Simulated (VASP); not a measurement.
# HBr (Fmmm) in VASP: settings compared, part 2 of 2

VASP 6.6.1. Earlier steps stand in the parts before.

## Step 3: Single point, PBE

Input file INCAR:

```
SYSTEM = HBr
  PREC = Accurate
  ENCUT = 450
  EDIFF = 1E-6
  ISMEAR = 0
  SIGMA = 0.02
  LREAL = .FALSE.
  LASPH = .TRUE.
  NELM = 100
  ALGO = Normal
  ISIF = 2
  LWAVE = .FALSE.
  LCHARG = .FALSE.
  GGA = PE
  NBANDS = 11
```

Input file KPOINTS:

```
regular mesh
0
G
  4 4 4
  0 0 0
```

Input file POSCAR:

```
HBr
1.0
    0.0000000000      2.8200000000      3.0315000000
    2.7775000000      0.0000000000      3.0315000000
    2.7775000000      2.8200000000      0.0000000000
Br H
1 1
Direct
    0.5000000000      0.5000000000      0.5000000000
    0.0000000000      0.0000000000      0.0000000000
```

Potentials or basis: VASP PAW PBE potentials, release 64 (Br_GW, H_GW).

Started as:

```sh
> cat potpaw_PBE.64/Br_GW/POTCAR potpaw_PBE.64/H_GW/POTCAR > POTCAR
> mpirun -np 1 vasp_std > vasp.out
```

OUTCAR:

```text
SYSTEM = HBr
   PREC = Accurate
   ENCUT = 450
   EDIFF = 1E-6
   ISMEAR = 0
   LREAL = .FALSE.
   LASPH = .TRUE.
   NELM = 100
   ISIF = 2
   GGA = PE

 ion  position               nearest neighbor table
   1  0.500  0.500  0.500-
   2  0.000  0.000  0.000-

  LATTYP: Found a face centered orthorhombic cell.
 ALAT       =     5.5550000000
 B/A-ratio  =     1.0153015302
 C/A-ratio  =     1.0914491449

  Lattice vectors:

 A1 = (   0.0000000000,   2.8200000000,   3.0315000000)
 A2 = (   2.7775000000,   0.0000000000,   3.0315000000)
 A3 = (   2.7775000000,   2.8200000000,   0.0000000000)

Analysis of symmetry for initial positions (statically):
=====================================================================
 Subroutine PRICEL returns:
 Original cell was already a primitive cell.

 Routine SETGRP: Setting up the symmetry group for a
 face centered orthorhombic supercell.

 Subroutine GETGRP returns: Found  8 space group operations
 (whereof  8 operations were pure point group operations)
 out of a pool of  8 trial point group operations.

The static configuration has the point symmetry D_2h.

Analysis of symmetry for dynamics (positions and initial velocities):
=====================================================================
 Subroutine PRICEL returns:
 Original cell was already a primitive cell.

 Routine SETGRP: Setting up the symmetry group for a
 face centered orthorhombic supercell.

 Subroutine GETGRP returns: Found  8 space group operations
 (whereof  8 operations were pure point group operations)
 out of a pool of  8 trial point group operations.

The dynamic configuration has the point symmetry D_2h.

 Subroutine INISYM returns: Found  8 space group operations
 (whereof  8 operations are pure point group operations),
 and found     1 'primitive' translations

----------------------------------------------------------------------------------------

                                     Primitive cell

  volume of cell :      47.4888

  direct lattice vectors                    reciprocal lattice vectors
     0.000000000  2.820000000  3.031500000    -0.180018002  0.177304965  0.164934851
     2.777500000  0.000000000  3.031500000     0.180018002 -0.177304965  0.164934851
     2.777500000  2.820000000  0.000000000     0.180018002  0.177304965 -0.164934851

  length of vectors
     4.140337215  4.111508057  3.958144294     0.301740015  0.301740015  0.301740015

  position of ions in fractional coordinates (direct lattice)
     0.500000000  0.500000000  0.500000000
     0.000000000  0.000000000  0.000000000

  ion indices of the primitive-cell ions
   primitive index   ion index
                 1           1
                 2           2

----------------------------------------------------------------------------------------

 KPOINTS: regular mesh

Automatic generation of k-mesh.
 Grid dimensions read from file:
 generate k-points for:    4    4    4

 Generating k-lattice:

  Cartesian coordinates                     Fractional coordinates (reciprocal lattice)
    -0.045004500  0.044326241  0.041233713     0.250000000  0.000000000  0.000000000
     0.045004500 -0.044326241  0.041233713     0.000000000  0.250000000 -0.000000000
     0.045004500  0.044326241 -0.041233713     0.000000000 -0.000000000  0.250000000

  Length of vectors
     0.075435004  0.075435004  0.075435004

  Shift w.r.t. Gamma in fractional coordinates (k-lattice)
     0.000000000  0.000000000  0.000000000

 Subroutine IBZKPT returns following result:
 ===========================================

 Found     18 irreducible k-points:

 Following reciprocal coordinates:
            Coordinates               Weight
  0.000000  0.000000  0.000000      1.000000
  0.250000  0.000000  0.000000      8.000000
  0.500000  0.000000  0.000000      4.000000
  0.250000  0.250000  0.000000      2.000000
  0.500000  0.250000  0.000000      8.000000
 -0.250000  0.250000  0.000000      4.000000
[... 10 lines left out ...]
 -0.250000  0.250000  0.500000      2.000000
  0.000000  0.500000  0.500000      1.000000
   k-points           NKPTS =     18   k-points in BZ     NKDIM =     18   number of bands    NBANDS=     11
   number of dos      NEDOS =    301   number of ions     NIONS =      2
   total plane-waves  NPLWV =  23520
   dimension x,y,z NGX =    30 NGY =   28 NGZ =   28
   dimension x,y,z NGXF=    60 NGYF=   56 NGZF=   56
   ions per type =               1   1
   NGX,Y,Z   is equivalent  to a cutoff of  12.05, 11.32, 11.76 a.u.
   NGXF,Y,Z  is equivalent  to a cutoff of  24.09, 22.64, 23.52 a.u.
 SYSTEM =  HBr
   PREC   = accura    normal or accurate (medium, high low for compatibility)
   ISTART =      0    job   : 0-new  1-cont  2-samecut
   ICHARG =      2    charge: 1-file 2-atom 10-const
   ISPIN  =      1    spin polarized calculation?
   LNONCOLLINEAR =      F non collinear calculations
   LSORBIT =      F    spin-orbit coupling
   LASPH  =      T    aspherical Exc in radial PAW
   ENCUT  =  450.0 eV  33.07 Ry    5.75 a.u.   7.16  7.11  6.85*2*pi/ulx,y,z
   NELM   =    100;   NELMIN=  2; NELMDL= -5     # of ELM steps
   EDIFF  = 0.1E-05   stopping-criterion for ELM
   LREAL  =      F    real-space projection
   EDIFFG = 0.1E-04   stopping-criterion for IOM
   NSW    =      0    number of steps for IOM
   IBRION =     -1    ionic relax: 0-MD 1-quasi-New 2-CG
   NFREE  =      0    steps in history (QN), initial steepest desc. (CG)
   ISIF   =      2    stress and relaxation
   ISYM   =      2    0-nonsym 1-usesym 2-fastsym
   POTIM  = 0.5000    time-step for ionic-motion
   TEBEG  =    0.0;   TEEND  =   0.0 temperature during run
   PSTRESS=    0.0 pullay stress
   NELECT =       8.0000    total number of electrons
   NUPDOWN=      -1.0000    fix difference up-down
   EMIN   =  10.00;   EMAX   =-10.00  energy-range for DOS
   EFERMI =   0.00;   METHOD = LEGACY
   ISMEAR =     0;   SIGMA  =   0.02  broadening in eV -4-tet -1-fermi 0-gaus
   EFERMI_NEDOS =   21; number of points for ismear=-14 and -15
   IALGO  =     38    algorithm
   IMIX   =      4    mixing-type and parameters
     AMIX     =   0.40;   BMIX     =  1.00
     AMIX_MAG =   1.60;   BMIX_MAG =  1.00
  volume/ion in A,a.u.               =      23.74       160.23
  Fermi-wavevector in a.u.,A,eV,Ry     =   0.904152  1.708599 11.122628  0.817490
  Thomas-Fermi vector in A             =   2.027564
   LORBIT       =      0    0 simple, 1 ext, 2 COOP (PROOUT), +10 PAW based schemes
   GGA     = PE    functional components
   LHFCALC =     F    Hartree Fock is set to
   AEXX    =    0.0000 exact exchange contribution
   IVDW    =     0    specifies the selected vdW correction
   LEPSILON=     F    determine dielectric tensor
   LRPA    =     F    only Hartree local field effects (RPA)
 non-spin polarized calculation
 Gauss-broadening in eV      SIGMA  =   0.02
  energy-cutoff  :      450.00
  volume of cell :       47.49
 maximum number of plane-waves:      1038
 NGX is ok and might be reduce to    30
   NGX = 15   NGY = 15   NGZ = 13

 number of electron       7.9999999 magnetization

 Free energy of the ion-electron system (eV)
  ---------------------------------------------------
  ext. energy  EPLUGINS =         0.00000000
  ---------------------------------------------------
  free energy    TOTEN  =        -2.64776293 eV

  energy without entropy =       -2.64688237  energy(sigma->0) =       -2.64732265

 E-fermi :  -2.0744     XC(G=0):  -7.5754

 val. band max:       -2.0896970752   @ k =   0.2500   0.0000   0.0000
 cond. band min:      -2.0580463063   @ k =   0.0000   0.0000   0.0000
 fundamental gap:      0.0316507689
 Fermi energy:        -2.0744342484

 k-point     1 :       0.0000    0.0000    0.0000
  band No.  band energies     occupation
      1     -15.3276      2.00000
      2      -2.4528      2.00000
      3      -2.0580      0.24654
      4      -2.0217      0.00019
      5      -1.9360      0.00000
      6       7.9224      0.00000
      7       9.0402      0.00000
      8       9.5787      0.00000
      9       9.6810      0.00000
     10      11.5528      0.00000
     11      12.0388      0.00000
[... 225 lines left out ...]
 k-point    18 :       0.0000    0.5000    0.5000
  band No.  band energies     occupation
      1     -14.8662      2.00000
      2      -3.8966      2.00000
      3      -2.9526      2.00000
      4      -2.6110      2.00000
      5      -2.5363      2.00000
      6       6.3362      0.00000
      7      10.2966      0.00000
      8      11.3384      0.00000
      9      11.3412      0.00000
     10      12.4124      0.00000
     11      14.0876      0.00000

------------------------ aborting loop because EDIFF is reached ----------------------------------------

  FORCE on cell =-STRESS in cart. coord.  units (eV):
  Direction    XX          YY          ZZ          XY          YZ          ZX
  --------------------------------------------------------------------------------------
  -------------------------------------------------------------------------------------
  Total       -2.7985749     -2.4240821     -1.2719517     -0.0000000      0.0000000      0.0000000
  in kB      -94.4184301    -81.7837768    -42.9131575     -0.0000000      0.0000000      0.0000000
  external PRESSURE =     -73.0384548 kB  Pullay stress =       0.0000000 kB

 VOLUME and BASIS-vectors are now :
 -----------------------------------------------------------------------------
  energy-cutoff  :      450.00
  volume of cell :       47.49
      direct lattice vectors                 reciprocal lattice vectors
     0.000000000  2.820000000  3.031500000    -0.180018002  0.177304965  0.164934851
     2.777500000  0.000000000  3.031500000     0.180018002 -0.177304965  0.164934851
     2.777500000  2.820000000  0.000000000     0.180018002  0.177304965 -0.164934851

 POSITION                                       TOTAL-FORCE (eV/Angst)
 -----------------------------------------------------------------------------------
      2.77750      2.82000      3.03150        -0.000000     -0.000000      0.000000
      0.00000      0.00000      0.00000         0.000000      0.000000      0.000000
 -----------------------------------------------------------------------------------
    total drift:                               -0.000000     -0.000000      0.000000

  FREE ENERGIE OF THE ION-ELECTRON SYSTEM (eV)
  ---------------------------------------------------
  free  energy   TOTEN  =        -2.6477629285 eV

  energy  without entropy=       -2.6468823677  energy(sigma->0) =       -2.64732265
```

OSZICAR:

```text
N       E                     dE             d eps       ncg     rms          rms(c)
DAV:   1     0.269132057415E+02    0.26913E+02   -0.24325E+03   396   0.464E+02
DAV:   2    -0.730393325653E+00   -0.27644E+02   -0.26740E+02   475   0.929E+01
DAV:   3    -0.281079435598E+01   -0.20804E+01   -0.20044E+01   474   0.272E+01
DAV:   4    -0.283256487128E+01   -0.21771E-01   -0.21769E-01   475   0.301E+00
DAV:   5    -0.283285631578E+01   -0.29144E-03   -0.29144E-03   465   0.311E-01    0.274E+00
DAV:   6    -0.267520980449E+01    0.15765E+00   -0.20182E+00   439   0.233E+00    0.857E-01
DAV:   7    -0.264918700341E+01    0.26023E-01   -0.12487E-01   438   0.975E-01    0.331E-01
DAV:   8    -0.264854084358E+01    0.64616E-03   -0.34376E-02   435   0.795E-01    0.167E-01
DAV:   9    -0.264789338623E+01    0.64746E-03   -0.19070E-03   479   0.163E-01    0.935E-02
DAV:  10    -0.264775656517E+01    0.13682E-03   -0.13995E-03   465   0.111E-01    0.118E-02
DAV:  11    -0.264776375238E+01   -0.71872E-05   -0.13586E-04   480   0.453E-02    0.118E-02
DAV:  12    -0.264776292854E+01    0.82384E-06   -0.20807E-06   434   0.778E-03
   1 F= -.26477629E+01 E0= -.26473226E+01  d E =-.880561E-03
```

stdout:

```text
POSCAR found type information on POSCAR BrH
 POSCAR found :  2 types and       2 ions
 scaLAPACK will be used
 LDA part: xc-table for (Slater+PW92), standard interpolation
 POSCAR, INCAR and KPOINTS ok, starting setup
 FFT: planning ... GRIDC
 FFT: planning ... GRID_SOFT
 FFT: planning ... GRID
 WAVECAR not read
 entering main loop
```

Wall time 16 s (1 thread of Intel Xeon Platinum 8375C at 2.90GHz (Ice Lake), shared host); peak memory 0.15 GiB.

Results:

```yaml
Free_energy: -2.6478 eV
Pressure: -7.3 GPa
Band_gap_on_the_k_mesh: none (metal or under the smearing width)
```

Caveat: the k mesh is coarse (spacing up to 0.47 Å⁻¹), so the values aren't converged.

## Step 4: Single point, PBE

Input file INCAR:

```
SYSTEM = HBr
ALGO = Normal
EDIFF = 1E-7
ENCUT = 450
GGA = PE
ISIF = 2
ISMEAR = 0
LASPH = .TRUE.
LCHARG = .FALSE.
LREAL = .FALSE.
LWAVE = .FALSE.
NELM = 60
PREC = Accurate
SIGMA = 0.02
```

Input file KPOINTS:

```
k-points
0
G
  4 4 4
  0 0 0
```

POSCAR is that of step 3.

Started as:

```sh
> cat potpaw_PBE.64/Br_GW/POTCAR potpaw_PBE.64/H_GW/POTCAR > POTCAR
> mpirun -np 1 vasp_std > vasp.out
```

Wall time 9.8 s (1 thread of Intel Xeon Platinum 8259CL at 2.50GHz (Skylake/Cascade Lake), shared host); peak memory 0.15 GiB.

The run converged. Its results:

* Free energy: -2.6478 eV
* Pressure: -7.2 GPa
* Band gap on the k mesh: none (metal or under the smearing width)

Stress tensor (GPa, compression positive):
```
-9.36  0.00  0.00
 0.00 -8.10  0.00
 0.00  0.00 -4.22
```

Levels at points of the mesh, in eV from the Fermi level:
```
           k point  band 1  band 2  band 3  band 4  band 5  band 6  band 7  band 8
(0.00, 0.00, 0.00)  -13.25   -0.38    0.02    0.05    0.14   10.00   11.12   11.65
(0.50, 0.00, 0.00)  -12.92   -3.06   -0.21   -0.06    2.12    7.20    9.90   10.50
(0.50, 0.50, 0.00)  -12.90   -1.77   -0.56   -0.49   -0.38    8.70   11.48   13.68
(0.50, 0.00, 0.50)  -12.81   -1.82   -0.88   -0.47   -0.45    8.48   12.21   13.36
(0.00, 0.50, 0.50)  -12.79   -1.82   -0.88   -0.54   -0.46    8.41   12.37   13.41
```

Caveat: the k mesh is coarse (spacing up to 0.47 Å⁻¹), so the values aren't converged.
